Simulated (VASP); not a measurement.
# Bi2Te3 in VASP: further runs

The runs below take Bi2Te3 through relaxation of cell and atoms, with LDA, PBEsol.

All numbers are computed with VASP 6.6.1; they aren't measurements. Logs are shortened: lines on timing, memory, paths and dates and some standing lists are left out, and cuts for length are marked.

## 1. Starting point

The cell holds a slab with vacuum, 5 atoms: a = 4.309 Å, b = 4.309 Å, c = 25.553 Å, α = 90.00°, β = 90.00°, γ = 120.00°.

## 2. Relaxation of cell and atoms, LDA

The input, INCAR:

```
PREC = Accurate
ENCUT = 600
EDIFF = 1E-7
ISMEAR = 0
SIGMA = 0.03
LREAL = False
LASPH = True
NELM = 80
ALGO = Normal
ISIF = 3
LWAVE = False
LCHARG = False
GGA = CA
IBRION = 2
NSW = 90
EDIFFG = -0.005
LATTICE_CONSTRAINTS = .TRUE. .TRUE. .FALSE.
```

The input, KPOINTS:

```
regular mesh
0
Gamma
  9 9 1
```

The input, POSCAR:

```
Bi2Te3                                  
1.0
    4.3092666108     -0.0000000000      0.0000000000
   -2.1546333054      3.7319343557      0.0000000000
    0.0000000000      0.0000000000     25.5530903300
  Te              Bi            
     3     2
Direct
     0.0000000000000000    0.0000000000000000    0.3536361362316364
     0.6666666699999979    0.3333333300000021    0.5000000000000000
     0.3333333300000021    0.6666666699999979    0.6463638637683636
     0.3333333300000021    0.6666666699999979    0.4207349089688757
     0.0000000000000000    0.0000000000000000    0.5792650910311244
```

Potentials or basis: VASP PAW LDA potentials, release 64 (Te, Bi_d).

On the command line:

```sh
$ cat potpaw_LDA.64/Te/POTCAR potpaw_LDA.64/Bi_d/POTCAR > POTCAR
$ mpirun -np 1 vasp_std > vasp.out
```

OUTCAR:

```text
PREC = Accurate
   ENCUT = 600
   EDIFF = 1E-7
   ISMEAR = 0
   LREAL = False
   LASPH = True
   NELM = 80
   ISIF = 3
   GGA = CA
   IBRION = 2
   NSW = 90
   EDIFFG = -0.005

 ion  position               nearest neighbor table
   1  0.000  0.000  0.354-   4 3.02   4 3.02   4 3.02
   2  0.667  0.333  0.500-   4 3.21   5 3.21   4 3.21   5 3.21   5 3.21   4 3.21
   3  0.333  0.667  0.646-   5 3.02   5 3.02   5 3.02
   4  0.333  0.667  0.421-   1 3.02   1 3.02   1 3.02   2 3.21   2 3.21   2 3.21
   5  0.000  0.000  0.579-   3 3.02   3 3.02   3 3.02   2 3.21   2 3.21   2 3.21

  LATTYP: Found a hexagonal cell.
 ALAT       =     4.3092666108
 C/A-ratio  =     5.9298002741

  Lattice vectors:

 A1 = (   4.3092666108,   0.0000000000,   0.0000000000)
 A2 = (  -2.1546333054,   3.7319343557,   0.0000000000)
 A3 = (   0.0000000000,   0.0000000000,  25.5530903300)

Analysis of symmetry for initial positions (statically):
=====================================================================
 Subroutine PRICEL returns:
 Original cell was already a primitive cell.

 Routine SETGRP: Setting up the symmetry group for a
 hexagonal supercell.

 Subroutine GETGRP returns: Found 12 space group operations
 (whereof  6 operations were pure point group operations)
 out of a pool of 24 trial point group operations.

The static configuration has the point symmetry C_3v.
 The point group associated with its full space group is D_3d.

Analysis of symmetry for dynamics (positions and initial velocities):
=====================================================================
 Subroutine PRICEL returns:
 Original cell was already a primitive cell.

 Routine SETGRP: Setting up the symmetry group for a
 hexagonal supercell.

 Subroutine GETGRP returns: Found 12 space group operations
 (whereof  6 operations were pure point group operations)
 out of a pool of 24 trial point group operations.

The dynamic configuration has the point symmetry C_3v.
 The point group associated with its full space group is D_3d.

 Subroutine INISYM returns: Found 12 space group operations
 (whereof  6 operations are pure point group operations),
 and found     1 'primitive' translations

----------------------------------------------------------------------------------------

                                     Primitive cell

  volume of cell :     410.9422

  direct lattice vectors                    reciprocal lattice vectors
     4.309266611  0.000000000  0.000000000     0.232058048  0.133978777  0.000000000
    -2.154633305  3.731934356  0.000000000     0.000000000  0.267957554  0.000000000
     0.000000000  0.000000000 25.553090330     0.000000000  0.000000000  0.039134210

  length of vectors
     4.309266611  4.309266610 25.553090330     0.267957554  0.267957554  0.039134210

  position of ions in fractional coordinates (direct lattice)
     0.000000000  0.000000000  0.353636136
     0.666666670  0.333333330  0.500000000
     0.333333330  0.666666670  0.646363864
     0.333333330  0.666666670  0.420734909
     0.000000000  0.000000000  0.579265091

  ion indices of the primitive-cell ions
   primitive index   ion index
                 1           1
                 2           2
                 3           3
                 4           4
                 5           5

----------------------------------------------------------------------------------------

 KPOINTS: regular mesh

Automatic generation of k-mesh.
 Grid dimensions read from file:
 generate k-points for:    9    9    1

 Generating k-lattice:

  Cartesian coordinates                     Fractional coordinates (reciprocal lattice)
     0.025784228  0.014886531  0.000000000     0.111111111  0.000000000  0.000000000
     0.000000000  0.029773062  0.000000000     0.000000000  0.111111111  0.000000000
     0.000000000  0.000000000  0.039134210     0.000000000  0.000000000  1.000000000

  Length of vectors
     0.029773062  0.029773062  0.039134210

  Shift w.r.t. Gamma in fractional coordinates (k-lattice)
     0.000000000  0.000000000  0.000000000

 Subroutine IBZKPT returns following result:
 ===========================================

 Found     12 irreducible k-points:

 Following reciprocal coordinates:
            Coordinates               Weight
  0.000000  0.000000  0.000000      1.000000
  0.111111 -0.000000  0.000000      6.000000
  0.222222 -0.000000  0.000000      6.000000
  0.333333 -0.000000  0.000000      6.000000
  0.444444 -0.000000  0.000000      6.000000
  0.111111  0.111111  0.000000      6.000000
  0.222222  0.111111  0.000000     12.000000
  0.333333  0.111111  0.000000     12.000000
  0.444444  0.111111  0.000000      6.000000
  0.222222  0.222222  0.000000      6.000000
  0.333333  0.222222  0.000000     12.000000
  0.333333  0.333333  0.000000      2.000000
   k-points           NKPTS =     12   k-points in BZ     NKDIM =     12   number of bands    NBANDS=     28
   number of dos      NEDOS =    301   number of ions     NIONS =      5
   total plane-waves  NPLWV = 272160
   dimension x,y,z NGX =    36 NGY =   36 NGZ =  210
   dimension x,y,z NGXF=    72 NGYF=   72 NGZF=  420
   ions per type =               3   2
   NGX,Y,Z   is equivalent  to a cutoff of  13.89, 13.89, 13.66 a.u.
   NGXF,Y,Z  is equivalent  to a cutoff of  27.78, 27.78, 27.32 a.u.
 SYSTEM =  unknown system
   PREC   = accura    normal or accurate (medium, high low for compatibility)
   ISTART =      0    job   : 0-new  1-cont  2-samecut
   ICHARG =      2    charge: 1-file 2-atom 10-const
   ISPIN  =      1    spin polarized calculation?
   LNONCOLLINEAR =      F non collinear calculations
   LSORBIT =      F    spin-orbit coupling
   LASPH  =      T    aspherical Exc in radial PAW
   ENCUT  =  600.0 eV  44.10 Ry    6.64 a.u.   8.61  8.61 51.04*2*pi/ulx,y,z
   NELM   =     80;   NELMIN=  2; NELMDL= -5     # of ELM steps
   EDIFF  = 0.1E-06   stopping-criterion for ELM
   LREAL  =      F    real-space projection
   EDIFFG = -.5E-02   stopping-criterion for IOM
   NSW    =     90    number of steps for IOM
   IBRION =      2    ionic relax: 0-MD 1-quasi-New 2-CG
   NFREE  =      1    steps in history (QN), initial steepest desc. (CG)
   ISIF   =      3    stress and relaxation
   ISYM   =      2    0-nonsym 1-usesym 2-fastsym
   POTIM  = 0.5000    time-step for ionic-motion
   TEBEG  =    0.0;   TEEND  =   0.0 temperature during run
   PSTRESS=    0.0 pullay stress
   NELECT =      48.0000    total number of electrons
   NUPDOWN=      -1.0000    fix difference up-down
   EMIN   =  10.00;   EMAX   =-10.00  energy-range for DOS
   EFERMI =   0.00;   METHOD = LEGACY
   ISMEAR =     0;   SIGMA  =   0.03  broadening in eV -4-tet -1-fermi 0-gaus
   EFERMI_NEDOS =   21; number of points for ismear=-14 and -15
   IALGO  =     38    algorithm
   IMIX   =      4    mixing-type and parameters
     AMIX     =   0.40;   BMIX     =  1.00
     AMIX_MAG =   1.60;   BMIX_MAG =  1.00
  volume/ion in A,a.u.               =      82.19       554.64
  Fermi-wavevector in a.u.,A,eV,Ry     =   0.800255  1.512262  8.713277  0.640408
  Thomas-Fermi vector in A             =   1.907515
   LORBIT       =      0    0 simple, 1 ext, 2 COOP (PROOUT), +10 PAW based schemes
   GGA     = CA    functional components
   LHFCALC =     F    Hartree Fock is set to
   AEXX    =    0.0000 exact exchange contribution
   IVDW    =     0    specifies the selected vdW correction
   LEPSILON=     F    determine dielectric tensor
   LRPA    =     F    only Hartree local field effects (RPA)
 conjugate gradient relaxation of ions
 non-spin polarized calculation
 Gauss-broadening in eV      SIGMA  =   0.03
  energy-cutoff  :      600.00
  volume of cell :      410.94
 maximum number of plane-waves:     13783
 NGX is ok and might be reduce to    36
   NGX = 17   NGY = 17   NGZ =103

--------------------------------------- Ionic step        1  -------------------------------------------

 number of electron      48.0000000 magnetization

 Free energy of the ion-electron system (eV)
  ---------------------------------------------------
  ext. energy  EPLUGINS =         0.00000000
  ---------------------------------------------------
  free energy    TOTEN  =       -21.28768998 eV

  energy without entropy =      -21.28768998  energy(sigma->0) =      -21.28768998

------------------------ aborting loop because EDIFF is reached ----------------------------------------

  FORCE on cell =-STRESS in cart. coord.  units (eV):
  Direction    XX          YY          ZZ          XY          YZ          ZX
  --------------------------------------------------------------------------------------
  -------------------------------------------------------------------------------------
  Total        0.0483530      0.0483530     -0.0728691      0.0000000      0.0000000      0.0000000
  in kB        0.1885181      0.1885181     -0.2841013      0.0000000      0.0000000      0.0000000
  external PRESSURE =       0.0309783 kB  Pullay stress =       0.0000000 kB
[... 98 lines left out ...]
  FREE ENERGIE OF THE ION-ELECTRON SYSTEM (eV)
  ---------------------------------------------------
  free  energy   TOTEN  =       -21.2877131616 eV

  energy  without entropy=      -21.2877131616  energy(sigma->0) =      -21.28771316

[... ionic steps 4 to 11 ...]

--------------------------------------- Ionic step       12  -------------------------------------------

 number of electron      47.9999997 magnetization

------------------------ aborting loop because EDIFF is reached ----------------------------------------

  FORCE on cell =-STRESS in cart. coord.  units (eV):
  Direction    XX          YY          ZZ          XY          YZ          ZX
  --------------------------------------------------------------------------------------
  -------------------------------------------------------------------------------------
  Total        0.0286843      0.0286843      0.0149810      0.0000000      0.0000000      0.0000000
  in kB        0.1116114      0.1116114      0.0582914      0.0000000      0.0000000      0.0000000
  external PRESSURE =       0.0938380 kB  Pullay stress =       0.0000000 kB
[... 63 lines left out ...]
  energy  without entropy=      -21.2877531553  energy(sigma->0) =      -21.28775316

--------------------------------------- Ionic step       14  -------------------------------------------

 number of electron      47.9999997 magnetization

 Free energy of the ion-electron system (eV)
  ---------------------------------------------------
  ext. energy  EPLUGINS =         0.00000000
  ---------------------------------------------------
  free energy    TOTEN  =       -21.28779573 eV

  energy without entropy =      -21.28779573  energy(sigma->0) =      -21.28779573

 E-fermi :  -0.8563     XC(G=0):  -4.3479

 val. band max:       -1.0365550630   @ k =   0.1111   0.1111   0.0000
 cond. band min:      -0.0926106360   @ k =   0.0000   0.0000   0.0000
 fundamental gap:      0.9439444270
 Fermi energy:        -0.8563122664

 k-point     1 :       0.0000    0.0000    0.0000
  band No.  band energies     occupation
      1     -23.6523      2.00000
      2     -23.6523      2.00000
      3     -23.6505      2.00000
      4     -23.6505      2.00000
      5     -23.6354      2.00000
      6     -23.6339      2.00000
[... 393 lines left out ...]
  FREE ENERGIE OF THE ION-ELECTRON SYSTEM (eV)
  ---------------------------------------------------
  free  energy   TOTEN  =       -21.2877957340 eV

  energy  without entropy=      -21.2877957340  energy(sigma->0) =      -21.28779573

 reached required accuracy - stopping structural energy minimisation
```

Wall time 11 min (1 thread of Intel Xeon 6975P-C (Granite Rapids), shared host); peak memory 0.55 GiB.

Results:

```yaml
Free_energy: -21.2878 eV
Relaxed_volume: 82.38 Å³/atom
Relaxed_cell: a = 4.314 Å, b = 4.314 Å, c = 25.553 Å, α = 90.00°, β = 90.00°, γ = 120.00°
Space_group_after_relaxing_to_0.05_Å: P-3m1 (No. 164)
Energy_gained_by_relaxing: 0.0 meV/atom
Ionic_steps: 14
Largest_force_after_relaxing: 0.004 eV/Å
Band_gap_on_the_k_mesh: 0.94 eV, indirect (least direct gap 1.27 eV)
```

Forces in eV/Å, atoms in the order of the input:
```
Te   0.000  0.000  0.000
Te   0.000  0.000  0.000
Te   0.000  0.000  0.000
Bi   0.000  0.000 -0.004
Bi   0.000  0.000  0.004
```

Step by step:
| step | energy change (eV) | largest force (eV/Å) | pressure (GPa) | volume (Å³) |
| --- | --- | --- | --- | --- |
| 1 | 0.0000 | 0.0091 | 0.00 | 410.94 |
| 2 | 0.0000 | 0.0105 | -0.01 | 411.33 |
| 3 | 0.0000 | 0.0117 | -0.02 | 411.38 |
| 4 | 0.0000 | 0.0111 | -0.02 | 411.35 |
| 5 | 0.0000 | 0.0107 | -0.02 | 411.33 |
| 6 | 0.0000 | 0.0063 | -0.01 | 411.23 |
| 7 | 0.0000 | 0.0071 | 0.00 | 411.13 |
| 8 | 0.0000 | 0.0062 | 0.00 | 411.16 |
| 9 | -0.0001 | 0.0054 | 0.00 | 411.20 |
| 10 | -0.0001 | 0.0046 | 0.00 | 411.28 |
| 11 | -0.0001 | 0.0019 | 0.00 | 411.44 |
| 12 | -0.0001 | 0.0032 | 0.01 | 411.76 |
| 13 | -0.0001 | 0.0065 | -0.03 | 412.39 |
| 14 | -0.0001 | 0.0036 | 0.00 | 411.90 |

Final structure:
```
Te Bi
1.0
     4.31428    0.00000    0.00000
    -2.15714    3.73627    0.00000
     0.00000    0.00000   25.55309
Te Bi
3 2
Direct
  0.00000 0.00000 0.35396
  0.66667 0.33333 0.50000
  0.33333 0.66667 0.64604
  0.33333 0.66667 0.42096
  0.00000 0.00000 0.57904
```

Caveat: spin-orbit coupling is left out, which as a rule narrows the gap of such compounds by several tenths of an eV; without dispersion, layers of such crystals drift apart on relaxing, which shifts levels and gaps; volumes and pressures include the vacuum.

## 3. Relaxation of cell and atoms, PBEsol

This run uses another cell than the first one, of 85.14 Å³/atom, 1.036 times its volume.

The input, INCAR:

```
  PREC = Accurate
  ENCUT = 600
  EDIFF = 1E-6
  ISMEAR = 0
  SIGMA = 0.03
  LREAL = F
  LASPH = T
  NELM = 80
  ALGO = Normal
  ISIF = 3
  LWAVE = F
  LCHARG = F
  GGA = PS
  IBRION = 2
  NSW = 90
  EDIFFG = -0.01
  LATTICE_CONSTRAINTS = .TRUE. .TRUE. .FALSE.
```

KPOINTS is that of step 2.

The input, POSCAR:

```
Bi2Te3
1.0
    4.3860000000      0.0000000000      0.0000000000
   -2.1930000000      3.7983874200      0.0000000000
    0.0000000000      0.0000000000     25.5530903300
Te Bi
3 2
Direct
    0.0000000000      0.0000000000      0.3522078900
    0.6666666700      0.3333333300      0.5000000000
    0.3333333300      0.6666666700      0.6477921100
    0.3333333300      0.6666666700      0.4204349300
    0.0000000000      0.0000000000      0.5795650700
```

Potentials or basis: VASP PAW PBE potentials, release 64 (Te, Bi_d).

On the command line:

```sh
$ cat potpaw_PBE.64/Te/POTCAR potpaw_PBE.64/Bi_d/POTCAR > POTCAR
$ mpirun -np 1 vasp_std > vasp.out
```

Wall time 22 min (1 thread of Intel Xeon Platinum 8488C (Sapphire Rapids), shared host); peak memory 0.74 GiB.

The run converged. Its results:

- Free energy: -20.1153 eV
- Relaxed volume: 83.63 Å³/atom
- Relaxed cell: a = 4.347 Å, b = 4.347 Å, c = 25.553 Å, α = 90.00°, β = 90.00°, γ = 120.00°
- Space group after relaxing (to 0.05 Å): P-3m1 (No. 164)
- Energy gained by relaxing: 3.7 meV/atom
- Ionic steps: 20
- Largest force after relaxing: 0.009 eV/Å
- Band gap on the k mesh: 0.96 eV, indirect (least direct gap 1.26 eV)

Forces on the atoms (eV/Å):
```
Te   0.000  0.000  0.001
Te   0.000  0.000  0.000
Te   0.000  0.000 -0.001
Bi   0.000  0.000  0.009
Bi   0.000  0.000 -0.009
```

Step by step:
| step | energy change (eV) | largest force (eV/Å) | pressure (GPa) | volume (Å³) |
| --- | --- | --- | --- | --- |
| 1 | 0.0000 | 0.2625 | -0.50 | 425.71 |
| 2 | -0.0170 | 0.0317 | 0.11 | 414.84 |
| 3 | -0.0181 | 0.0272 | -0.01 | 416.89 |
| 4 | -0.0181 | 0.0325 | -0.02 | 417.07 |
| 5 | -0.0182 | 0.0245 | -0.01 | 417.33 |
| 6 | -0.0182 | 0.0338 | -0.04 | 418.12 |
| 7 | -0.0182 | 0.0161 | -0.04 | 417.76 |
| 8 | -0.0182 | 0.0172 | -0.04 | 417.56 |
| 9 | -0.0182 | 0.0192 | -0.01 | 417.23 |
| 10 | -0.0182 | 0.0140 | -0.01 | 417.37 |
| 11 | -0.0183 | 0.0145 | 0.00 | 417.43 |
| 12 | -0.0184 | 0.0198 | 0.01 | 417.62 |
| 13 | -0.0184 | 0.0147 | 0.01 | 417.89 |
| 14 | -0.0184 | 0.0109 | -0.03 | 418.72 |
| 15 | -0.0184 | 0.0061 | -0.03 | 418.43 |
| 16 | -0.0184 | 0.0105 | -0.03 | 418.16 |
| 17 | -0.0184 | 0.0140 | -0.02 | 418.03 |
| 18 | -0.0184 | 0.0107 | -0.01 | 418.08 |
| 19 | -0.0184 | 0.0101 | -0.01 | 418.13 |
| 20 | -0.0184 | 0.0092 | 0.00 | 418.15 |

Final structure:
```
CELL_PARAMETERS angstrom
4.34687 0.00000 0.00000
-2.17344 3.76450 0.00000
0.00000 0.00000 25.55309
ATOMIC_POSITIONS crystal
Te 0.00000 0.00000 0.35303
Te 0.66667 0.33333 0.50000
Te 0.33333 0.66667 0.64697
Bi 0.33333 0.66667 0.42029
Bi 0.00000 0.00000 0.57971
```

Levels at points of the mesh, in eV from the valence-band top:
| k point | band 22 | band 23 | band 24 | band 25 | band 26 | band 27 |
| --- | --- | --- | --- | --- | --- | --- |
| (0.00, 0.00, 0.00) | -0.48 | -0.30 | -0.30 | 0.96 | 1.59 | 1.59 |

Caveat: the PAW data sets were made with another functional, which shifts forces and pressure a little; spin-orbit coupling is left out, which as a rule narrows the gap of such compounds by several tenths of an eV; without dispersion, layers of such crystals drift apart on relaxing, which shifts levels and gaps; volumes and pressures include the vacuum.

## 4. Relaxation of cell and atoms, PBEsol

This run uses another cell than the first one, of 83.63 Å³/atom, 1.018 times its volume.

INCAR, as its differences from that of step 3:

```diff
@@ -2,3 +2,3 @@
   ENCUT = 600
-  EDIFF = 1E-6
+  EDIFF = 1E-7
   ISMEAR = 0
@@ -15,3 +15,3 @@
   NSW = 90
-  EDIFFG = -0.01
+  EDIFFG = -0.005
   LATTICE_CONSTRAINTS = .TRUE. .TRUE. .FALSE.
```

KPOINTS is that of step 3.

The input, POSCAR:

```
Bi2Te3                                  
1.0
    4.3468740436     -0.0000000000      0.0000000000
   -2.1734370218      3.7645033478      0.0000000000
    0.0000000000      0.0000000000     25.5530903300
  Te              Bi            
     3     2
Direct
     0.0000000000000000    0.0000000000000000    0.3530271800404152
     0.6666666699999979    0.3333333300000021    0.5000000000000000
     0.3333333300000021    0.6666666699999979    0.6469728199595848
     0.3333333300000021    0.6666666699999979    0.4202907152535559
     0.0000000000000000    0.0000000000000000    0.5797092847464440
```

On the command line:

```sh
$ cat potpaw_PBE.64/Te/POTCAR potpaw_PBE.64/Bi_d/POTCAR > POTCAR
$ mpirun -np 1 vasp_std > vasp.out
```

It took 7.6 min on 1 thread of Intel Xeon Platinum 8488C (Sapphire Rapids), shared host; peak memory 0.72 GiB.

It converged, with:

```yaml
Free_energy: -20.1151 eV
Relaxed_volume: 83.59 Å³/atom
Relaxed_cell: a = 4.346 Å, b = 4.346 Å, c = 25.553 Å, α = 90.00°, β = 90.00°, γ = 120.00°
Space_group_after_relaxing_to_0.05_Å: P-3m1 (No. 164)
Energy_gained_by_relaxing: 0.0 meV/atom
Ionic_steps: 3
Largest_force_after_relaxing: 0.004 eV/Å
Band_gap_on_the_k_mesh: 0.96 eV, indirect (least direct gap 1.27 eV)
```

Forces in eV/Å, atoms in the order of the input:
```
Te   0.000  0.000  0.004
Te   0.000  0.000  0.000
Te   0.000  0.000 -0.004
Bi   0.000  0.000  0.002
Bi   0.000  0.000 -0.002
```

Final structure:
```cif
data_structure
_symmetry_space_group_name_H-M 'P 1'
_symmetry_Int_Tables_number 1
_cell_length_a 4.3460
_cell_length_b 4.3460
_cell_length_c 25.5531
_cell_angle_alpha 90.000
_cell_angle_beta 90.000
_cell_angle_gamma 120.000
_cell_volume 417.97
loop_
_atom_site_label
_atom_site_type_symbol
_atom_site_fract_x
_atom_site_fract_y
_atom_site_fract_z
_atom_site_occupancy
Te1 Te 0.00000 0.00000 0.35303 1
Te2 Te 0.66667 0.33333 0.50000 1
Te3 Te 0.33333 0.66667 0.64697 1
Bi1 Bi 0.33333 0.66667 0.42033 1
Bi2 Bi 0.00000 0.00000 0.57967 1
```

Levels at points of the mesh, in eV from the valence-band top:
| k point | band 22 | band 23 | band 24 | band 25 | band 26 | band 27 |
| --- | --- | --- | --- | --- | --- | --- |
| (0.00, 0.00, 0.00) | -0.48 | -0.30 | -0.30 | 0.96 | 1.59 | 1.59 |

Caveat: the PAW data sets were made with another functional, which shifts forces and pressure a little; spin-orbit coupling is left out, which as a rule narrows the gap of such compounds by several tenths of an eV; without dispersion, layers of such crystals drift apart on relaxing, which shifts levels and gaps; volumes and pressures include the vacuum. As with any semilocal functional, this PBEsol gap is likely too small.
